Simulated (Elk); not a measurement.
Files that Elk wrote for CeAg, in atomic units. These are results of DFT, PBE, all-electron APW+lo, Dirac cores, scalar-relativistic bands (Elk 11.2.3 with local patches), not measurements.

```
CELL_PARAMETERS angstrom
3.78000 0.00000 0.00000
0.00000 3.78000 0.00000
0.00000 0.00000 3.78000
ATOMIC_POSITIONS crystal
Ce 0.50000 0.50000 0.50000
Ag 0.00000 0.00000 0.00000
```

The geometry is COD entry 1509183, unchecked; take it as a test cell.

The runs use a Γ-centred 8×8×8 k mesh, Fermi–Dirac smearing of 0.0272 eV, R·Kmax = 8 on the mean sphere radius, lmax = 10, spin-polarised from start moments Ce1 up, ending with a cell moment of 1.10 μB; no run of a second program bears this one out, and levels, gaps and moments can depend on Elk's basis and start.

Where the f shell is localised, expect the real compound to differ from this run without U.

LSJ.OUT

```
Expectation values are computed only over the muffin-tin
Species : 1 (Ce)
 atom : 1
  L :   0.9453704062E-17  0.1042971654E-17 -0.3333925916E-15
  S :    0.000000000       0.000000000     -0.4714779942    
  J :   0.9453704062E-17  0.1042971654E-17 -0.4714779942    
Species : 2 (Ag)
 atom : 1
  L :   0.2994632838E-17  0.2435894400E-17 -0.1110702022E-14
  S :    0.000000000       0.000000000     -0.4311787178E-02
  J :   0.2994632838E-17  0.2435894400E-17 -0.4311787178E-02
```

LINENGY.OUT

```
Species : 1 (Ce), atom : 1
 APW functions :
  l = 0, energy derivative = 0 :   0.1500000000    
  l = 1, energy derivative = 0 :   0.1500000000    
  l = 2, energy derivative = 0 :   0.1500000000    
  l = 3, energy derivative = 0 :   0.1500000000    
  l = 4, energy derivative = 0 :   0.1500000000    
  l = 5, energy derivative = 0 :   0.1500000000    
  l = 6, energy derivative = 0 :   0.1500000000    
  l = 7, energy derivative = 0 :   0.1500000000    
  l = 8, energy derivative = 0 :   0.1500000000    
  l = 9, energy derivative = 0 :   0.1500000000    
  l = 10, energy derivative = 0 :   0.1500000000    
 local-orbital functions :
  l.o. = 1, l = 0, energy derivative = 0 :   0.1500000000    
  l.o. = 1, l = 0, energy derivative = 1 :   0.1500000000    
  l.o. = 2, l = 1, energy derivative = 0 :   0.1500000000    
  l.o. = 2, l = 1, energy derivative = 1 :   0.1500000000    
  l.o. = 3, l = 2, energy derivative = 0 :   0.1500000000    
  l.o. = 3, l = 2, energy derivative = 1 :   0.1500000000    
  l.o. = 4, l = 3, energy derivative = 0 :   0.1500000000    
  l.o. = 4, l = 3, energy derivative = 1 :   0.1500000000    
  l.o. = 5, l = 0, energy derivative = 0 :   0.1500000000    
  l.o. = 5, l = 0, energy derivative = 0 :  -0.9929471358    
  l.o. = 6, l = 1, energy derivative = 0 :   0.1500000000    
  l.o. = 6, l = 1, energy derivative = 0 :  -0.3339957792    
  l.o. = 7, l = 3, energy derivative = 0 :   0.1500000000    
  l.o. = 7, l = 3, energy derivative = 1 :   0.1500000000    
  l.o. = 7, l = 3, energy derivative = 2 :   0.1500000000    
Species : 2 (Ag), atom : 1
 APW functions :
  l = 0, energy derivative = 0 :   0.1500000000    
  l = 1, energy derivative = 0 :   0.1500000000    
  l = 2, energy derivative = 0 :   0.1500000000    
  l = 3, energy derivative = 0 :   0.1500000000    
  l = 4, energy derivative = 0 :   0.1500000000    
  l = 5, energy derivative = 0 :   0.1500000000    
  l = 6, energy derivative = 0 :   0.1500000000    
  l = 7, energy derivative = 0 :   0.1500000000    
  l = 8, energy derivative = 0 :   0.1500000000    
  l = 9, energy derivative = 0 :   0.1500000000    
  l = 10, energy derivative = 0 :   0.1500000000    
 local-orbital functions :
  l.o. = 1, l = 0, energy derivative = 0 :   0.1500000000    
  l.o. = 1, l = 0, energy derivative = 1 :   0.1500000000    
  l.o. = 2, l = 1, energy derivative = 0 :   0.1500000000    
  l.o. = 2, l = 1, energy derivative = 1 :   0.1500000000    
  l.o. = 3, l = 2, energy derivative = 0 :   0.1500000000    
  l.o. = 3, l = 2, energy derivative = 1 :   0.1500000000    
  l.o. = 4, l = 0, energy derivative = 0 :   0.1500000000    
  l.o. = 4, l = 0, energy derivative = 0 :   -3.113181496    
  l.o. = 5, l = 1, energy derivative = 0 :   0.1500000000    
  l.o. = 5, l = 1, energy derivative = 0 :   -1.769573274    
  l.o. = 6, l = 2, energy derivative = 0 :   0.1500000000    
  l.o. = 6, l = 2, energy derivative = 0 :   0.1364707326
```

EVALCORE.OUT

```
Species :    1 (Ce), atom :    1
 n =  1, l =  0, k =  1 :   -1478.160721    
 n =  2, l =  0, k =  1 :   -236.1580772    
 n =  2, l =  1, k =  1 :   -222.9278852    
 n =  2, l =  1, k =  2 :   -206.5150769    
 n =  3, l =  0, k =  1 :   -50.46190690    
 n =  3, l =  1, k =  1 :   -44.86221097    
 n =  3, l =  1, k =  2 :   -41.63667940    
 n =  3, l =  2, k =  2 :   -31.85214624    
 n =  3, l =  2, k =  3 :   -31.15953984    
 n =  4, l =  0, k =  1 :   -9.813010840    
 n =  4, l =  1, k =  1 :   -7.733549070    
 n =  4, l =  1, k =  2 :   -7.040955099    
 n =  4, l =  2, k =  2 :   -3.628511096    
 n =  4, l =  2, k =  3 :   -3.507182405    
Species :    2 (Ag), atom :    1
 n =  1, l =  0, k =  1 :   -929.9800644    
 n =  2, l =  0, k =  1 :   -136.5830993    
 n =  2, l =  1, k =  1 :   -126.8971987    
 n =  2, l =  1, k =  2 :   -120.4536910    
 n =  3, l =  0, k =  1 :   -24.73905084    
 n =  3, l =  1, k =  1 :   -20.88671210    
 n =  3, l =  1, k =  2 :   -19.74938248    
 n =  3, l =  2, k =  2 :   -12.93214934    
 n =  3, l =  2, k =  3 :   -12.70308552
```

Task: The reference level, the Fermi level, lies at 0.28015 Ha. How far below it, in eV, is the 3p1/2 level of the first atom?

Result: 1228.4 eV.

Timing: the Elk run behind this (2 atoms in its input) needed 4.5 min (wall time) on one thread (processor not recorded).
